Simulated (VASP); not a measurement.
# NdAs (P4/mmm) in VASP: a series of runs

Runs on NdAs. Level: PBE. Tasks: single point.

Program: VASP 6.6.1. These are calculated values, not measurements. Logs are shortened: lines on timing, memory, paths and dates and some standing lists are left out, and cuts for length are marked.

### 1 The crystal as given

It takes space group P4/mmm (No. 123, tetragonal). The conventional cell has a = 3.884 Å, b = 3.884 Å, c = 3.277 Å, α = 90.00°, β = 90.00°, γ = 90.00°. Nd (site symmetry 4/mmm) is surrounded by 8 As at 3.20 Å and 2 Nd at 3.28 Å. As (site symmetry 4/mmm) is surrounded by 8 Nd at 3.20 Å and 2 As at 3.28 Å.

The cell comes from a database or a generator and needn't be the stable form of this composition.

### 2 Single point, PBE, collinear spin, ferromagnetic start

Input file INCAR:

```
  PREC = Accurate
  ENCUT = 700
  EDIFF = 1E-6
  ISMEAR = 1
  SIGMA = 0.2
  LREAL = F
  LASPH = T
  NELM = 100
  ALGO = Normal
  ISIF = 2
  LWAVE = F
  LCHARG = F
  ISPIN = 2
  MAGMOM = 3 0
  LORBIT = 11
  LMAXMIX = 6
  GGA = PE
  ADDGRID = F
```

Input file KPOINTS:

```
regular mesh
0
Gamma
  5 5 6
```

Input file POSCAR:

```
NdAs
1.0
    3.8838100000      0.0000000000      0.0000000000
    0.0000000000      3.8838100000      0.0000000000
    0.0000000000      0.0000000000      3.2766250000
Nd As
1 1
Direct
    0.0000000000      0.0000000000      0.0000000000
    0.5000000000      0.5000000000      0.5000000000
```

Potentials or basis: VASP PAW PBE potentials, release 64 (Nd, As).

Run with:

```bash
cat potpaw_PBE.64/Nd/POTCAR potpaw_PBE.64/As/POTCAR > POTCAR
mpirun -np 1 vasp_std > vasp.out
```

OUTCAR:

```text
PREC = Accurate
   ENCUT = 700
   EDIFF = 1E-6
   ISMEAR = 1
   LREAL = F
   LASPH = T
   NELM = 100
   ISIF = 2
   ISPIN = 2
   LORBIT = 11
   GGA = PE

 Found     24 irreducible k-points:

 Following reciprocal coordinates:
            Coordinates               Weight
  0.000000  0.000000  0.000000      1.000000
  0.200000  0.000000  0.000000      4.000000
  0.400000  0.000000  0.000000      4.000000
  0.200000  0.200000  0.000000      4.000000
  0.400000  0.200000  0.000000      8.000000
  0.400000  0.400000  0.000000      4.000000
   k-points           NKPTS =     24   k-points in BZ     NKDIM =     24   number of bands    NBANDS=     15
   number of dos      NEDOS =    301   number of ions     NIONS =      2
   total plane-waves  NPLWV =  36288
   dimension x,y,z NGX =    36 NGY =   36 NGZ =   28
   dimension x,y,z NGXF=    72 NGYF=   72 NGZF=   56
   ions per type =               1   1
   NGX,Y,Z   is equivalent  to a cutoff of  15.41, 15.41, 14.21 a.u.
   NGXF,Y,Z  is equivalent  to a cutoff of  30.82, 30.82, 28.41 a.u.
 SYSTEM =  unknown system
   PREC   = accura    normal or accurate (medium, high low for compatibility)
   ISTART =      0    job   : 0-new  1-cont  2-samecut
   ICHARG =      2    charge: 1-file 2-atom 10-const
   ISPIN  =      2    spin polarized calculation?
   LNONCOLLINEAR =      F non collinear calculations
   LSORBIT =      F    spin-orbit coupling
   LASPH  =      T    aspherical Exc in radial PAW
   ENCUT  =  700.0 eV  51.45 Ry    7.17 a.u.   8.38  8.38  7.07*2*pi/ulx,y,z
   NELM   =    100;   NELMIN=  2; NELMDL= -5     # of ELM steps
   EDIFF  = 0.1E-05   stopping-criterion for ELM
   LREAL  =      F    real-space projection
   EDIFFG = 0.1E-04   stopping-criterion for IOM
   NSW    =      0    number of steps for IOM
   IBRION =     -1    ionic relax: 0-MD 1-quasi-New 2-CG
   NFREE  =      0    steps in history (QN), initial steepest desc. (CG)
   ISIF   =      2    stress and relaxation
   ISYM   =      2    0-nonsym 1-usesym 2-fastsym
   POTIM  = 0.5000    time-step for ionic-motion
   TEBEG  =    0.0;   TEEND  =   0.0 temperature during run
   PSTRESS=    0.0 pullay stress
   NELECT =      19.0000    total number of electrons
   NUPDOWN=      -1.0000    fix difference up-down
   EMIN   =  10.00;   EMAX   =-10.00  energy-range for DOS
   EFERMI =   0.00;   METHOD = LEGACY
   ISMEAR =     1;   SIGMA  =   0.20  broadening in eV -4-tet -1-fermi 0-gaus
   EFERMI_NEDOS =   21; number of points for ismear=-14 and -15
   IALGO  =     38    algorithm
   IMIX   =      4    mixing-type and parameters
     AMIX     =   0.40;   BMIX     =  1.00
     AMIX_MAG =   1.60;   BMIX_MAG =  1.00
  volume/ion in A,a.u.               =      24.71       166.77
  Fermi-wavevector in a.u.,A,eV,Ry     =   1.190360  2.249455 19.278882  1.416958
  Thomas-Fermi vector in A             =   2.326447
   LORBIT       =     11    0 simple, 1 ext, 2 COOP (PROOUT), +10 PAW based schemes
   GGA     = PE    functional components
   LHFCALC =     F    Hartree Fock is set to
   AEXX    =    0.0000 exact exchange contribution
   IVDW    =     0    specifies the selected vdW correction
   LEPSILON=     F    determine dielectric tensor
   LRPA    =     F    only Hartree local field effects (RPA)
 spin polarized calculation
 Methfessel and Paxton  Order N= 1 SIGMA  =   0.20
[... 29 lines left out ...]
      2     -12.8211      1.00000
      3     -12.8211      1.00000
      4     -12.2848      1.00000
      5      -5.6232      1.00000
      6       4.6105      1.00000
      7       4.6105      1.00000
      8       4.6183      1.00000
      9       4.7579      1.00000
     10       5.1438      1.02006
     11       5.3092      0.99935
     12       5.9247     -0.00343
     13       5.9247     -0.00343
     14       6.1118     -0.00003
[... 77 lines left out ...]
      2     -13.1680      1.00000
      3     -13.1497      1.00000
      4     -12.2296      1.00000
      5      -4.7820      1.00000
      6       2.6994      1.00000
      7       3.2597      1.00000
      8       4.9846      1.00137
      9       5.1153      1.01411
     10       5.2578      1.03242
     11       5.2608      1.03161
     12       5.5313      0.27943
     13       6.0721     -0.00011
     14       6.0802     -0.00009
     15       6.2040     -0.00000

 [... further k-points ...]

 spin component 2

 k-point     1 :       0.0000    0.0000    0.0000
  band No.  band energies     occupation
      1     -30.1854      1.00000
      2     -11.6557      1.00000
      3     -11.6557      1.00000
      4     -11.0396      1.00000
      5      -5.7491      1.00000
      6       5.0798      1.00837
      7       5.0798      1.00837
      8       5.3078      1.00086
      9       5.7759     -0.02789
     10       7.1111     -0.00000
     11       7.3953     -0.00000
     12       7.3953     -0.00000
     13       7.5545     -0.00000
     14       8.2220     -0.00000
[... 77 lines left out ...]
      2     -12.0460      1.00000
      3     -12.0184      1.00000
      4     -10.9746      1.00000
      5      -4.9519      1.00000
      6       2.8400      1.00000
      7       3.3351      1.00000
      8       6.3193     -0.00000
      9       7.1177     -0.00000
     10       7.4339     -0.00000
     11       7.4557     -0.00000
     12       7.6686     -0.00000
     13       7.9916     -0.00000
     14       8.0164     -0.00000
     15       8.4697     -0.00000

 [... further k-points ...]
[... 5 lines left out ...]
  --------------------------------------------------------------------------------------
  -------------------------------------------------------------------------------------
  Total       -0.8981243     -0.8981243      0.5296747      0.0000000      0.0000000     -0.0000000
  in kB      -29.1141638    -29.1141638     17.1702699      0.0000000      0.0000000     -0.0000000
  external PRESSURE =     -13.6860193 kB  Pullay stress =       0.0000000 kB

 VOLUME and BASIS-vectors are now :
 -----------------------------------------------------------------------------
  energy-cutoff  :      700.00
  volume of cell :       49.42
      direct lattice vectors                 reciprocal lattice vectors
     3.883810000  0.000000000  0.000000000     0.257479125  0.000000000  0.000000000
     0.000000000  3.883810000  0.000000000     0.000000000  0.257479125  0.000000000
     0.000000000  0.000000000  3.276625000     0.000000000  0.000000000  0.305192080

 POSITION                                       TOTAL-FORCE (eV/Angst)
 -----------------------------------------------------------------------------------
      0.00000      0.00000      0.00000         0.000000      0.000000      0.000000
      1.94190      1.94190      1.63831         0.000000      0.000000      0.000000
 -----------------------------------------------------------------------------------
    total drift:                                0.000000      0.000000     -0.000000

  FREE ENERGIE OF THE ION-ELECTRON SYSTEM (eV)
  ---------------------------------------------------
  free  energy   TOTEN  =       -13.4493073997 eV

  energy  without entropy=      -13.4580362147  energy(sigma->0) =      -13.45221700

 total charge

# of ion       s       p       d       f       tot
--------------------------------------------------
    1        1.988   5.419   0.497   3.293  11.198
    2        1.232   1.512   0.019   0.000   2.762
--------------------------------------------------
tot          3.220   6.932   0.516   3.293  13.960

 magnetization (x)

# of ion       s       p       d       f       tot
--------------------------------------------------
    1       -0.007  -0.114   0.135   3.186   3.199
    2       -0.011  -0.139   0.003   0.000  -0.147
--------------------------------------------------
tot         -0.018  -0.253   0.138   3.186   3.052
```

OSZICAR:

```text
N       E                     dE             d eps       ncg     rms          rms(c)
DAV:   1     0.163458752603E+03    0.16346E+03   -0.89100E+03  1480   0.383E+03
DAV:   2     0.659863623309E+01   -0.15686E+03   -0.14925E+03  2245   0.349E+02
[... 16 lines left out ...]
DAV:  19    -0.134486521983E+02   -0.83033E-04   -0.48537E-03  2424   0.102E+00    0.204E-01
DAV:  20    -0.134491251129E+02   -0.47291E-03   -0.58108E-04  2453   0.323E-01    0.131E-01
DAV:  21    -0.134492844301E+02   -0.15932E-03   -0.11383E-03  2470   0.431E-01    0.460E-02
DAV:  22    -0.134493041649E+02   -0.19735E-04   -0.37235E-05  2415   0.946E-02    0.253E-02
DAV:  23    -0.134493077146E+02   -0.35497E-05   -0.54595E-06  1751   0.484E-02    0.830E-03
DAV:  24    -0.134493073997E+02    0.31488E-06   -0.37568E-06  1095   0.315E-02
   1 F= -.13449307E+02 E0= -.13452217E+02  d E =0.872882E-02  mag=     3.3889
```

stdout:

```text
POSCAR found type information on POSCAR NdAs
 POSCAR found :  2 types and       2 ions
 scaLAPACK will be used
 LDA part: xc-table for (Slater+PW92), standard interpolation
 POSCAR, INCAR and KPOINTS ok, starting setup
 FFT: planning ... GRIDC
 FFT: planning ... GRID_SOFT
 FFT: planning ... GRID
 WAVECAR not read
 entering main loop
```

Run time: 87 s. Hardware: 1 thread of Intel Xeon Platinum 8559C (Emerald Rapids), shared host; peak memory 0.25 GiB.

These settings aren't checked as converged: the numbers below hold their error.

Results:

| Quantity | Value |
| --- | --- |
| Free energy | -13.4493 eV |
| Pressure | -1.4 GPa |
| Band gap on the k mesh | none (metal or under the smearing width) |
| Net moment | 3.39 μB per cell |
| Site moments | Nd +3.20; As -0.15 μB |
| Valence electrons inside the program's atomic spheres | Nd 11.20; As 2.76 |

Caveat: the magnetic or orbital state may not be the lowest; spin-orbit coupling is left out, which moves the levels of the heavy elements; without U or exact exchange the f levels are misplaced, which can close gaps and shift moments and volumes.

### 3 Single point, PBE, collinear spin, ferromagnetic start

INCAR is that of step 2.

KPOINTS is that of step 2.

Input file POSCAR:

```
NdAs
1.0
    3.8838100000      0.0000000000      0.0000000000
    0.0000000000      3.8838100000      0.0000000000
    0.0000000000      0.0000000000      3.2766250000
Nd As
1 1
Direct
    0.0084580000     -0.0245570000      0.0118140000
    0.5215980000      0.5020120000      0.5056840000
```

Potentials or basis: VASP PAW PBE potentials, release 64 (Nd, As).

Run with:

```bash
cat potpaw_PBE.64/Nd/POTCAR potpaw_PBE.64/As/POTCAR > POTCAR
mpirun -np 1 vasp_std > vasp.out
```

Wall time 5.4 min (1 thread of Intel Xeon Platinum 8559C (Emerald Rapids), shared host); peak memory 0.34 GiB.

The run converged, but some of its settings lie outside the range that counts as converged, so its numbers aren't taken as properties of the crystal.

Results:

```
Free energy                                           : -13.4368 eV
Pressure                                              : -0.8 GPa
Largest force                                         : 0.243 eV/Å
Band gap on the k mesh                                : none (metal or under the smearing width)
Net moment                                            : 3.38 μB per cell
Site moments                                          : Nd +3.19; As -0.15 μB
Valence electrons inside the program's atomic spheres : Nd 11.20; As 2.77
```

Caveat: the magnetic or orbital state may not be the lowest; spin-orbit coupling is left out, which moves the levels of the heavy elements; without U or exact exchange the f levels are misplaced, which can close gaps and shift moments and volumes.

### 4 Single point, PBE, collinear spin, ferromagnetic start

INCAR, as its differences from that of step 3:

```diff
@@ -1,3 +1,3 @@
   PREC = Accurate
-  ENCUT = 700
+  ENCUT = 350
   EDIFF = 1E-6
```

Input file KPOINTS:

```
regular mesh
0
Gamma
  8 8 9
```

Input file POSCAR:

```
NdAs
1.0
    3.8838100000      0.0000000000      0.0000000000
    0.0000000000      3.8838100000      0.0000000000
    0.0000000000      0.0000000000      3.2766250000
Nd As
1 1
Direct
    0.0000000000      0.0000000000      0.0000000000
    0.5000000000      0.5000000000      0.5000000000
```

Run with:

```bash
cat potpaw_PBE.64/Nd/POTCAR potpaw_PBE.64/As/POTCAR > POTCAR
mpirun -np 1 vasp_std > vasp.out
```

Wall time 58 s (1 thread of Intel Xeon Platinum 8559C (Emerald Rapids), shared host); peak memory 0.19 GiB.

These settings aren't checked as converged: the numbers below hold their error.

What came out:

```yaml
Free_energy: -13.4485 eV
Band_gap_on_the_k_mesh: none (metal or under the smearing width)
Net_moment: 3.61 μB per cell
Site_moments: Nd +3.24; As -0.08 μB
Valence_electrons_inside_the_program's_atomic_spheres: Nd 11.18; As 2.76
```

Caveat: the cutoff is under 1.25 times the usual one of these potentials, so pressure, stress and relaxed cells hold a basis-set (Pulay) error; the magnetic or orbital state may not be the lowest; spin-orbit coupling is left out, which moves the levels of the heavy elements; without U or exact exchange the f levels are misplaced, which can close gaps and shift moments and volumes.

[end of part 1 of 2]
